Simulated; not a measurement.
A 5-atom cell of CaCd₂As₂ started from a crystallographic database was relaxed with 3 functionals, cell and atoms free, the symmetry of the start kept (meshes: PBE 6×6×4, r2SCAN 6×6×4, PBEsol 6×6×4). Spin-unpolarised throughout; all numbers are computed.

The PBEsol result:
```
CELL_PARAMETERS angstrom
4.37226 0.00000 0.00000
-2.18613 3.78649 0.00000
0.00000 0.00000 7.07535
ATOMIC_POSITIONS crystal
Ca 0.00000 0.00000 0.00000
Cd 0.33333 0.66667 0.63348
Cd 0.66667 0.33333 0.36652
As 0.33333 0.66667 0.23450
As 0.66667 0.33333 0.76550
```

It is trigonal, P-3m1 (No. 164); conventional cell a = 4.372 Å, c = 7.075 Å, 23.43 Å³ an atom. Ca has 6 As at 3.02 Å; Cd has 4 As at 2.69–2.82 Å; As has 4 Cd at 2.69–2.82 Å and 3 Ca at 3.02 Å.

Q: Order the functionals by the relaxed volume, smallest first.
A. r2SCAN
B. PBE
C. PBEsol

A: C (23.43 Å³/atom), A (24.21 Å³/atom), B (24.74 Å³/atom).

Q: How does the cell change with PBE?

A: a = 4.447 Å, c = 7.221 Å; the volume differs by +5.6 % from PBEsol's. Ca has 6 As at 3.08 Å; Cd has 4 As at 2.74–2.88 Å; As has 4 Cd at 2.74–2.88 Å and 3 Ca at 3.08 Å.

Q: How does the cell change with r2SCAN?

A: a = 4.409 Å, c = 7.192 Å; the volume differs by +3.4 % from PBEsol's. Around Ca lie 6 As at 3.06 Å; around Cd lie 4 As at 2.71–2.85 Å; around As lie 4 Cd at 2.71–2.85 Å and 3 Ca at 3.06 Å.

Q: Held at the r2SCAN cell, what mean stress does PBE find, and does its sign point to its own minimum?

A: Yes. PBE +1.36 GPa, and its relaxed volume is +2.2 % from r2SCAN's. Compression counts positive, so a positive stress asks for a larger cell.
